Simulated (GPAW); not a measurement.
**CrB2: relaxation of cell and atoms with PBEsol+D3**

CrB2:

```
Cr B
1.0
     2.97000    0.00000    0.00000
    -1.48500    2.57210    0.00000
     0.00000    0.00000    3.07000
Cr B
1 2
Direct
  0.00000 0.00000 0.00000
  0.66667 0.33333 0.50000
  0.33333 0.66667 0.50000
```

```
Program             : GPAW 26.7.0
Task                : relaxation of cell and atoms
Functional          : PBEsol
Dispersion          : D3
Potentials or basis : PAW data sets generated in the run's folder for this functional
Cutoff              : 800 eV
Basis               : pw
k mesh              : 7 × 7 × 6
Occupations         : fermi-dirac, width 0.05 eV
Spin                : collinear spin, ferromagnetic start
Starting moments    : [3.0, 0.0, 0.0] μB
Maxiter             : 150
Optimizer           : BFGS
Fmax                : 0.02 eV/Å
Max steps           : 60
Convergence         : density=1e-05 forces=0.0001
```

* Relaxed volume: 7.34 Å³/atom
* Relaxed cell: a = 2.938 Å, b = 2.938 Å, c = 2.947 Å, α = 90.00°, β = 90.00°, γ = 120.00°
* Space group after relaxing (to 0.05 Å): P6/mmm (No. 191)
* Energy gained by relaxing: 23.4 meV/atom
* Ionic steps: 8
* Pressure after relaxing: -0.1 GPa
* Band gap on the k mesh: none (metal or under the smearing width)
* Net moment: 0.87 μB per cell
* Site moments: Cr +0.84; B -0.00 μB
* Dispersion energy per atom: -0.216 eV

Step by step:
```tsv
step	energy change (eV)	largest force (eV/Å)	pressure (GPa)	volume (Å³)
1	0.0000	0.0000	-14.67	23.45
2	-0.0200	0.0000	-12.41	23.21
3	-0.0675	0.0000	1.50	21.98
4	-0.0684	0.0000	0.40	22.05
5	-0.0696	0.0000	-0.59	22.11
6	-0.0705	0.0000	-1.11	22.12
7	-0.0706	0.0000	-0.64	22.07
8	-0.0703	0.0000	-0.13	22.03
```

Final structure:
```xyz
3
Lattice="2.9377 0.0000 0.0000 -1.4688 2.5441 0.0000 0.0000 0.0000 2.9470" Properties=species:S:1:pos:R:3 pbc="T T T"
Cr    0.0000    0.0000    0.0000
B     1.4688    0.8480    1.4735
B     0.0000    1.6961    1.4735
```

Levels at points of the mesh, in eV from the Fermi level:
Spin up:
```
           k point  band 3  band 4  band 5  band 6  band 7  band 8  band 9  band 10  band 11  band 12
(0.00, 0.00, 0.00)   -4.29   -3.90   -2.55   -0.43   -0.43    2.39    2.39     5.09     5.09     7.25
(0.00, 0.00, 0.50)   -2.35   -2.35   -1.76   -1.76   -1.15   -1.15   -0.28     6.40     9.80     9.80
```
Spin down:
```csv
k point,band 2,band 3,band 4,band 5,band 6,band 7,band 8,band 9,band 10,band 11
"(0.00, 0.00, 0.00)",-3.99,-3.99,-3.00,-2.51,0.15,0.15,2.86,2.86,5.16,5.16
"(0.00, 0.00, 0.50)",-9.32,-1.91,-1.91,-1.16,-1.16,-1.06,-1.06,0.98,6.38,10.00
```

Run time: 2.4 min on 1 thread of Arm Neoverse V2 (shared host), peak memory 0.32 GiB.

Caveat: each step starts from the last one's moments, so a moment once lost doesn't come back; the real-space grid changes only in steps as the cell moves; a cell with one magnetic atom can't hold antiferromagnetic order, which such compounds often take; pairwise dispersion overbinds metals, which lowers pressure and volume.
